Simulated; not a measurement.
# ZrO2 (P2_1/c): settings compared

Aim: see how the results for ZrO2 move with the level of theory and the settings. Levels: PBE, r2SCAN. Tasks: single point, equation of state, band structure.

Everything below comes from runs of the program. Logs are shortened: lines on timing, memory, paths and dates and some standing lists are left out, and cuts for length are marked.

**Experimental background.**

“The Role of Oxygen Vacancies in Phase Transition and the Optical Absorption Properties within Nanocrystalline ZrO2”, 2024, pmc:11173411 quotes, for a bulk crystal of ZrO2: band gap 5.83 eV (direct).

How close the calculation comes is told below.

## Step 1: The crystal as given

The structure is monoclinic, space group P2_1/c (No. 14). The conventional cell has a = 5.149 Å, b = 5.202 Å, c = 5.323 Å, α = 90.00°, β = 99.16°, γ = 90.00°. Around Zr (site symmetry 1) lie 7 O at 2.05 to 2.27 Å. Around O (site symmetry 1) lie 3 Zr at 2.05 to 2.16 Å. O (site symmetry 1) is surrounded by 4 Zr at 2.15 to 2.27 Å.

## Step 2: Single point, PBE, 11.03 Å³/atom (volume scaled by 0.94)

File input.yaml:

```yaml
crystal:
  lattice:
    - [5.0435949979, 0.0, 0.0]
    - [0.0, 5.0961008134, 0.0]
    - [-0.8304556868, 0.0, 5.1478805149]
  atoms:
    - { symbol: Zr, position: [0.2762, 0.4603, 0.709] }
    - { symbol: Zr, position: [0.7238, 0.9603, 0.791] }
    - { symbol: Zr, position: [0.7238, 0.5397, 0.291] }
    - { symbol: Zr, position: [0.2762, 0.0397, 0.209] }
    - { symbol: O, position: [0.0694, 0.1685, 0.8463] }
    - { symbol: O, position: [0.9306, 0.6685, 0.6537] }
    - { symbol: O, position: [0.9306, 0.8315, 0.1537] }
    - { symbol: O, position: [0.0694, 0.3315, 0.3463] }
    - { symbol: O, position: [0.449, 0.7441, 0.9792] }
    - { symbol: O, position: [0.551, 0.2441, 0.5208] }
    - { symbol: O, position: [0.551, 0.2559, 0.0208] }
    - { symbol: O, position: [0.449, 0.7559, 0.4792] }
hamiltonian:
  xc: pbe
  pseudopotentials: { kind: paw, core: small }
kpoints:
  mp_grid: { grid: [5, 5, 5] }
scf:
  occupations: { method: fermi_dirac, width: 0.05 }
output:
  forces: true
  stress: true
  eigenvalues: true
```

Potentials or basis: built-in PAW.

The run is started by

```console
$ dft run input.yaml --threads 2 --pin off --max-ram 5120MiB --backend cpu --events-out ev --progress --plain --runs-dir out
```

The log of the run:

```text
Warning: of Zr the run reads no dataset of the core that `hamiltonian.pseudopotentials.core` asks for: this build lists none beside the file that it uses, or the input names that file
Warning: RAYON_NUM_THREADS=2 ignored (pool sized by the plan → 2); use --threads N
Engine: dft, aarch64-unknown-linux-gnu
Pseudopotentials: kind: paw
Pseudopotential: Zr, paw, valence charge 12, recommended cutoff 420 eV (normal), Zr.paw
Pseudopotential: O, paw, valence charge 6, recommended cutoff 420 eV (normal), O.paw
Functional definition: PBE
  parameter kappa = 0.804
  parameter beta = 0.06672455060314922
  exchange = pbe_x(kappa = kappa, mu = beta*pi^2/3)
  correlation = pbe_c(beta = beta)
Crystal: 12 atoms, lattice volume = 132.314 Å³
Basis set: ecut = 420 eV, 2571 PW (Γ), exchange–correlation on 72×72×72 points (8 copies of the dense FFT grid, shifted against one another)
Bands: 60, of which v1, the nominal top of the filled ones, is band 48 counted from 1 (47 counted from 0)
Symmetry: 4 space group operations
Space group: P21/c (ITA 14), of the structure as read, at distance tolerance 5.1e-5 Å
k-points: 39 of 125
Non-local potential: Zr, projectors of the file, l = 0: 3, l = 1: 2, l = 2: 2, l = 3: 2
Non-local potential: O, projectors of the file, l = 0: 2, l = 1: 2, l = 2: 1
PAW form: soft (Blöchl's): semilocal exchange-correlation on the pseudo side does not see the compensation charge
PAW one-centre angular grid: Zr, 590 points (default); XC on 64 Gauss nodes
PAW one-centre angular grid: O, 110 points (default); XC on 64 Gauss nodes
Initial density: superposition of atomic densities (neutral atoms: chi_scale 0, normalization atom), corrected by the library's trained network
Initial wavefunctions: pseudopotential atomic-orbital guess
Functional: x = pbe(κ = 0.804, μ = 0.2195149727645171), c = pbe(β = 0.06672455060314922)
SCF iter   1: F=—  HF=-21295.387062 eV  |F-HF|=—  |Δ(HF+E_count)|=         —  Δρ=3.86e-3  dr2=7.13e-3  ethr=1.77e-3  ⟨swp⟩=5.3  Hψ=8976  notcnv=0  defer=9
preconditioner: auto → Resta (q_TF=auto, 2.586 Å⁻¹)  ε∞=4.1  [insulator: Δε(μ)=3.932 eV  Ē_g=17.095 eV  σ=0.050 eV  W_gap=1.00  n_scr=34 (ndim 8)  ℏωp=30.3 eV  f_vac=0.022  D(μ)=0.00/eV (n_scr^D=0)  ε∞_Penn≈4.1]
SCF iter   2: F=—  HF=-21295.387502 eV  |F-HF|=—  |Δ(HF+E_count)|=   4.40e-4  Δρ=1.98e-3  dr2=1.35e-3  ethr=7.43e-6  ⟨swp⟩=2.0  Hψ=4555  notcnv=0  defer=40
SCF iter   3: F=—  HF=-21295.388478 eV  |F-HF|=—  |Δ(HF+E_count)|=   9.76e-4  Δρ=7.90e-4  dr2=3.37e-4  ethr=1.41e-6  ⟨swp⟩=2.0  Hψ=3006  notcnv=0
automatic band count: iteration 3 solves 57 bands in place of 60: the levels show a gap, and the empty bands left out lie too high to hold charge; the band table lists the bands solved (type scf.n_extra_bands for more)
SCF iter   4: F=—  HF=-21295.388717 eV  |F-HF|=—  |Δ(HF+E_count)|=   2.38e-4  Δρ=1.07e-4  dr2=1.03e-5  ethr=3.51e-7  ⟨swp⟩=2.5  Hψ=3636  notcnv=0
SCF iter   5: F=—  HF=-21295.388747 eV  |F-HF|=—  |Δ(HF+E_count)|=   3.01e-5  Δρ=6.72e-5  dr2=4.78e-6  ethr=1.07e-8  ⟨swp⟩=2.0  Hψ=3583  notcnv=0
SCF iter   6: F=—  HF=-21295.388746 eV  |F-HF|=—  |Δ(HF+E_count)|=   2.78e-7  Δρ=1.69e-5  dr2=3.59e-7  ethr=4.98e-9  ⟨swp⟩=2.0  Hψ=3212  notcnv=0
SCF iter   7: F=-21295.388747 eV  HF=-21295.388747 eV  |F-HF|=2.94e-8  |Δ(HF+E_count)|=   2.34e-7  Δρ=4.25e-6  dr2=2.60e-8  ethr=1.04e-10  ⟨swp⟩=8.6  Hψ=8278  notcnv=0
SCF 1 converged in 7 iterations: F = -21295.388747 eV  dr2 = 2.60e-8
SCF converged after 7 iterations
Free energy (F): -21295.388747 eV
Harris-Foulkes:  -21295.388747 eV  (|F-HF|=2.94e-8)
Internal energy: -21295.388747 eV  (E = F + TS)
E sigma→0 (E₀):  -21295.388747 eV
Fermi energy:    13.403028 eV
--- Per-component energies (eV) ---
  E_band       = -270.182987
  E_kinetic    = 2775.854178
  E_local      = -4897.917266  (includes V_loc(G=0)·N_el)
  E_nonlocal   = 686.773351
  E_hartree    = 1653.614076
  E_xc         = -1253.529489
  E_vxc        = -1538.909211  (∫ρ·V_xc dr)
  E_paw        = -13078.405012  (= ΣΔE_a)
  E_vpaw       = -603.236958  (= ΣTr[D̂ρ^β])
  E_aug_tail   = 0.020166  (compensation charges beyond the density's cutoff)
  E_ewald      = -7181.798750
  E_smearing   = -0.000000  (= −TS)
  E_closure    = 0.000000  (closes the sum)
  Σ components = -21295.388747   (vs F -21295.388747, Δ=0.00e0)
--- Forces (eV/Å), atoms counted from 1 ---
  atom   1  Zr     0.34142119    -0.00361463     0.30139232
  atom   2  Zr    -0.34142119    -0.00361463    -0.30139232
  atom   3  Zr    -0.34142119     0.00361463    -0.30139232
  atom   4  Zr     0.34142119     0.00361463     0.30139232
  atom   5  O     -0.09902427     0.00795024    -0.23807137
  atom   6  O      0.09902427     0.00795024     0.23807137
  atom   7  O      0.09902427    -0.00795024     0.23807137
  atom   8  O     -0.09902427    -0.00795024    -0.23807137
  atom   9  O     -0.25649754    -0.11524753     0.04781751
  atom  10  O      0.25649754    -0.11524753    -0.04781751
  atom  11  O      0.25649754     0.11524753    -0.04781751
  atom  12  O     -0.25649754     0.11524753     0.04781751
  max |Σ_I F_I| component: 5.55e-17 eV/Å
--- Stress (GPa, compression-positive) ---
       22.226933       0.000000       0.610395
        0.000000      22.885703       0.000000
        0.610395       0.000000      20.958316
  P = ⅓ Tr σ = 22.0237 GPa (220.237 kbar)
--- Band table (eV; the first three rows and the last of 39) ---
  k-point 0: bands = ["-35.7320", "-35.6465", "-35.6354", "-35.6353", "-14.6333", "-14.5640", "-14.5459", "-14.0931", "-13.9925", "-13.9174", "-13.8388", "-13.7981", "-13.7549", "-13.6983", "-13.6580", "-13.5568", "-6.3726", "-5.3620", "-5.1704", "-5.0164", "-4.3970", "-4.2137", "-3.9305", "-3.8036", "6.1203", "6.1623", "6.6291", "6.8046", "6.8454", "7.1666", "8.1485", "8.2800", "8.5785", "8.7747", "8.8339", "8.8544", "9.5530", "9.5579", "9.5831", "9.6595", "9.7726", "10.2284", "10.3579", "10.6425", "10.8294", "10.9999", "11.2840", "11.4354", "15.7150", "16.1167", "16.4119", "16.7275", "16.8182", "17.2598", "17.3575", "17.7315", "17.7347"]
  k-point 1: bands = ["-35.7237", "-35.6538", "-35.6362", "-35.6356", "-14.5874", "-14.5161", "-14.4721", "-14.1494", "-14.0717", "-13.8724", "-13.8304", "-13.8298", "-13.7611", "-13.6985", "-13.6697", "-13.6399", "-6.1810", "-5.3063", "-5.1439", "-4.9492", "-4.4468", "-4.3212", "-4.0492", "-3.8629", "6.2623", "6.3263", "6.7361", "6.9030", "7.0856", "7.3559", "8.0002", "8.2371", "8.3638", "8.6747", "8.8058", "9.0211", "9.1372", "9.4131", "9.4770", "9.7947", "9.8826", "10.0378", "10.2906", "10.5988", "10.7814", "10.9671", "11.1494", "11.2724", "15.7760", "16.1256", "16.2106", "16.6870", "17.0727", "17.2678", "17.5643", "17.6578", "17.9390"]
  k-point 2: bands = ["-35.7019", "-35.6751", "-35.6364", "-35.6360", "-14.4562", "-14.3990", "-14.3184", "-14.2504", "-14.2128", "-13.9842", "-13.8146", "-13.7996", "-13.7908", "-13.7575", "-13.6965", "-13.6941", "-5.6963", "-5.1743", "-5.1529", "-5.0906", "-4.4647", "-4.3163", "-4.2943", "-4.0624", "6.5454", "6.7799", "6.9321", "7.1604", "7.6156", "7.6594", "7.8273", "7.8864", "7.9552", "8.6057", "8.6155", "8.7725", "8.9095", "9.2802", "9.3138", "9.7826", "9.8375", "10.0434", "10.0813", "10.6021", "10.7131", "10.8484", "10.9539", "11.0483", "15.9075", "16.0608", "16.2269", "16.4062", "17.2999", "17.3190", "17.7972", "17.8392", "17.9846"]
  k-point 38: bands = ["-35.6877", "-35.6736", "-35.6461", "-35.6415", "-14.5520", "-14.5097", "-14.4182", "-14.3303", "-14.0657", "-13.9311", "-13.8416", "-13.7939", "-13.7220", "-13.6980", "-13.6611", "-13.6344", "-5.6529", "-5.3974", "-5.1561", "-5.0784", "-4.4381", "-4.3744", "-4.0755", "-4.0335", "6.7358", "6.8972", "7.1086", "7.1732", "7.2781", "7.5969", "7.7595", "7.7924", "8.1786", "8.5920", "8.7304", "9.0280", "9.1014", "9.1804", "9.5349", "9.7965", "9.8355", "10.1675", "10.2126", "10.2652", "10.5056", "10.6069", "10.6947", "10.8002", "15.8682", "16.0121", "16.2986", "16.5624", "17.0718", "17.1106", "17.2886", "17.4298", "17.7147"]
```

It took 8.3 s on 2 threads of Arm Neoverse V2, shared host; peak memory 0.54 GiB.

Results:

```yaml
Free_energy: -21295.3887 eV
Pressure: 22.0 GPa
Largest_force: 0.455 eV/Å
Band_gap_on_the_k_mesh: 3.92 eV, indirect (least direct gap 3.96 eV)
```

Caveat: odd divisions of the mesh miss points on the zone boundary, where band edges often lie, so the gap on the mesh can be too wide; the pressure holds a Pulay correction of +0.7 GPa for the finite cutoff.

## Step 3: Single point, PBE, 11.26 Å³/atom (volume scaled by 0.96)

Changes to input.yaml since step 2:

```diff
@@ -2,5 +2,5 @@
   lattice:
-    - [5.0435949979, 0.0, 0.0]
-    - [0.0, 5.0961008134, 0.0]
-    - [-0.8304556868, 0.0, 5.1478805149]
+    - [5.0791144428, 0.0, 0.0]
+    - [0.0, 5.1319900297, 0.0]
+    - [-0.836304159, 0.0, 5.184134389]
   atoms:
```

Potentials or basis: built-in PAW.

The run is started by

```console
$ dft run input.yaml --threads 2 --pin off --max-ram 5120MiB --backend cpu --events-out ev --progress --plain --runs-dir out
```

Wall time 8.1 s (2 threads of Arm Neoverse V2, shared host); peak memory 0.55 GiB.

It converged, with:

| Item | Value |
| --- | --- |
| Free energy | -21295.7197 eV |
| Pressure | 15.7 GPa |
| Largest force | 0.316 eV/Å |
| Band gap on the k mesh | 3.84 eV, indirect (least direct gap 3.89 eV) |

Caveat: odd divisions of the mesh miss points on the zone boundary, where band edges often lie, so the gap on the mesh can be too wide; the pressure holds a Pulay correction of +0.7 GPa for the finite cutoff.

## Step 4: Single point, PBE, 11.50 Å³/atom (volume scaled by 0.98)

Changes to input.yaml since step 3:

```diff
@@ -2,5 +2,5 @@
   lattice:
-    - [5.0791144428, 0.0, 0.0]
-    - [0.0, 5.1319900297, 0.0]
-    - [-0.836304159, 0.0, 5.184134389]
+    - [5.1141439252, 0.0, 0.0]
+    - [0.0, 5.1673841829, 0.0]
+    - [-0.8420719561, 0.0, 5.2198881698]
   atoms:
@@ -29 +29,5 @@
   eigenvalues: true
+  write_density: true
+  write_potential: true
+  elf: true
+  volumetric_format: npy
```

The run is started by

```console
$ dft run input.yaml --threads 2 --pin off --max-ram 5120MiB --backend cpu --events-out ev --progress --plain --runs-dir out
```

Wall time 12 s (2 threads of Arm Neoverse V2, shared host); peak memory 0.55 GiB.

Results (log left out):

```yaml
Free_energy: -21295.9452 eV
Pressure: 10.0 GPa
Largest_force: 0.200 eV/Å
Band_gap_on_the_k_mesh: 3.77 eV, indirect (least direct gap 3.82 eV)
```

Caveat: odd divisions of the mesh miss points on the zone boundary, where band edges often lie, so the gap on the mesh can be too wide; the pressure holds a Pulay correction of +0.7 GPa for the finite cutoff.

## Step 5: Single point, PBE, 11.73 Å³/atom

Changes to input.yaml since step 4:

```diff
@@ -2,5 +2,5 @@
   lattice:
-    - [5.1141439252, 0.0, 0.0]
-    - [0.0, 5.1673841829, 0.0]
-    - [-0.8420719561, 0.0, 5.2198881698]
+    - [5.1487, 0.0, 0.0]
+    - [0.0, 5.2023, 0.0]
+    - [-0.8477618041, 0.0, 5.2551587544]
   atoms:
@@ -29,5 +29 @@
   eigenvalues: true
-  write_density: true
-  write_potential: true
-  elf: true
-  volumetric_format: npy
```

The run is started by

```console
$ dft run input.yaml --threads 2 --pin off --max-ram 5120MiB --backend cpu --events-out ev --progress --plain --runs-dir out
```

Run time: 8.4 s. Hardware: 2 threads of Arm Neoverse V2, shared host; peak memory 0.56 GiB.

The run converged. Its results:

- Free energy: -21296.0760 eV
- Pressure: 4.9 GPa
- Largest force: 0.139 eV/Å
- Band gap on the k mesh: 3.69 eV, indirect (least direct gap 3.75 eV)

Caveat: odd divisions of the mesh miss points on the zone boundary, where band edges often lie, so the gap on the mesh can be too wide; the pressure holds a Pulay correction of +0.7 GPa for the finite cutoff.

## Step 6: Single point, PBE, 11.96 Å³/atom (volume scaled by 1.02)

Changes to input.yaml since step 5:

```diff
@@ -2,5 +2,5 @@
   lattice:
-    - [5.1487, 0.0, 0.0]
-    - [0.0, 5.2023, 0.0]
-    - [-0.8477618041, 0.0, 5.2551587544]
+    - [5.1827983447, 0.0, 0.0]
+    - [0.0, 5.2367533219, 0.0]
+    - [-0.8533762843, 0.0, 5.2899621445]
   atoms:
```

Potentials or basis: built-in PAW.

The run is started by

```console
$ dft run input.yaml --threads 2 --pin off --max-ram 5120MiB --backend cpu --events-out ev --progress --plain --runs-dir out
```

Run time: 9.1 s. Hardware: 2 threads of Arm Neoverse V2, shared host; peak memory 0.56 GiB.

It converged, with:

```
Free energy            : -21296.1211 eV
Pressure               : 0.3 GPa
Largest force          : 0.174 eV/Å
Band gap on the k mesh : 3.62 eV, indirect (least direct gap 3.68 eV)
```

Caveat: odd divisions of the mesh miss points on the zone boundary, where band edges often lie, so the gap on the mesh can be too wide; the pressure holds a Pulay correction of +0.7 GPa for the finite cutoff.

## Step 7: Single point, PBE, 12.20 Å³/atom (volume scaled by 1.04)

Changes to input.yaml since step 6:

```diff
@@ -2,5 +2,5 @@
   lattice:
-    - [5.1827983447, 0.0, 0.0]
-    - [0.0, 5.2367533219, 0.0]
-    - [-0.8533762843, 0.0, 5.2899621445]
+    - [5.2164538224, 0.0, 0.0]
+    - [0.0, 5.2707591665, 0.0]
+    - [-0.858917844, 0.0, 5.3243135106]
   atoms:
```

The run is started by

```console
$ dft run input.yaml --threads 2 --pin off --max-ram 5120MiB --backend cpu --events-out ev --progress --plain --runs-dir out
```

Wall time 9 s (2 threads of Arm Neoverse V2, shared host); peak memory 0.57 GiB.

It converged, with:

```yaml
Free_energy: -21296.0887 eV
Pressure: -3.9 GPa
Largest_force: 0.257 eV/Å
Band_gap_on_the_k_mesh: 3.55 eV, indirect (least direct gap 3.61 eV)
```

Caveat: odd divisions of the mesh miss points on the zone boundary, where band edges often lie, so the gap on the mesh can be too wide; the pressure holds a Pulay correction of +0.6 GPa for the finite cutoff.

## Step 8: Single point, PBE, 12.43 Å³/atom (volume scaled by 1.06)

Changes to input.yaml since step 7:

```diff
@@ -2,5 +2,5 @@
   lattice:
-    - [5.2164538224, 0.0, 0.0]
-    - [0.0, 5.2707591665, 0.0]
-    - [-0.858917844, 0.0, 5.3243135106]
+    - [5.2496805388, 0.0, 0.0]
+    - [0.0, 5.3043317861, 0.0]
+    - [-0.8643888058, 0.0, 5.3582272499]
   atoms:
@@ -29 +29,5 @@
   eigenvalues: true
+  write_density: true
+  write_potential: true
+  elf: true
+  volumetric_format: npy
```

The run is started by

```console
$ dft run input.yaml --threads 2 --pin off --max-ram 5120MiB --backend cpu --events-out ev --progress --plain --runs-dir out
```

It took 13 s on 2 threads of Arm Neoverse V2, shared host; peak memory 0.58 GiB.

It converged, with:

```yaml
Free_energy: -21295.9868 eV
Pressure: -7.7 GPa
Largest_force: 0.349 eV/Å
Band_gap_on_the_k_mesh: 3.48 eV, indirect (least direct gap 3.54 eV)
```

Caveat: odd divisions of the mesh miss points on the zone boundary, where band edges often lie, so the gap on the mesh can be too wide; the pressure holds a Pulay correction of +0.6 GPa for the finite cutoff.

## Step 9: Equation of state, PBE

Potentials or basis: built-in PAW small core.

This step only gathers the single runs of the series.

Results:

```
Equilibrium volume                        : 11.98 Å³/atom
Bulk modulus at fixed shape and positions : 223 GPa
Pressure derivative of the bulk modulus   : 4.2
```

Energy against volume, from the lowest point:
```csv
volume (Å³/atom),energy (meV/atom)
11.026,61.03
11.261,33.45
11.495,14.66
11.730,3.76
11.965,0.00
12.199,2.70
12.434,11.19
```

Caveat: the cell was scaled at fixed shape and fractional positions, which overstates the stiffness of a crystal with free parameters, most of all of layers and chains.

(Part 1 of 2 ends here.)
